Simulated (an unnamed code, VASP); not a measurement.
## HfB: VASP beside the unnamed code

```
CELL_PARAMETERS angstrom
0.00000 2.26284 2.26284
2.26284 0.00000 2.26284
2.26284 2.26284 0.00000
ATOMIC_POSITIONS crystal
Hf 0.50000 0.50000 0.50000
B 0.00000 0.00000 0.00000
```

Alike in both runs: task relaxation of cell and atoms; functional r2SCAN; k mesh 12 × 12 × 12; occupations fermi-dirac, width 0.05 eV; no spin polarisation.

|  | VASP | unnamed code |
| --- | --- | --- |
| version | VASP 6.6.1 | unnamed code |
| potentials or method | VASP PAW PBE potentials, release 64 (Hf_pv, B) | PAW with the unnamed code's default frozen-core files, scalar-relativistic |
| plane-wave cutoff (eV) | 600 | 500 |
| valence electrons in the cell | 13 | 29 |

|  | VASP | unnamed code | unnamed code less VASP |
| --- | --- | --- | --- |
| relaxed volume (Å³/atom) | 14.02 | 14.03 | +0.009 |
| relaxed cell length with the largest relative difference (Å) | 3.410 | 3.411 | +0.0008 |
| energy change over the relaxation (meV/atom) | -322 | -315 | +6.5 |

The two sets of potentials don't hold the same shells in valence. The unnamed code warned: «gradients_without_spin_orbit».

Caveats: the volume moved by over 15 %; the PAW data sets were made with another functional, which shifts forces and pressure a little (VASP). The runs have no spin-orbit coupling, so splittings on Hf are missing. Zero-point motion and thermal expansion aren't in these numbers.

Cost of the runs:

- unnamed code: 41 s of wall time on 1 thread (processor not recorded), started by `dft run input.yaml --threads 1 --pin off --max-ram 2048MiB --backend cpu --events-out ev --progress --plain --runs-dir out`.

Each time is that of a single run on a host shared with other jobs, which can slow it. The unnamed code's time covers its whole relaxation, of 8 steps. The unnamed code was a development build. These times show the scale of the cost.
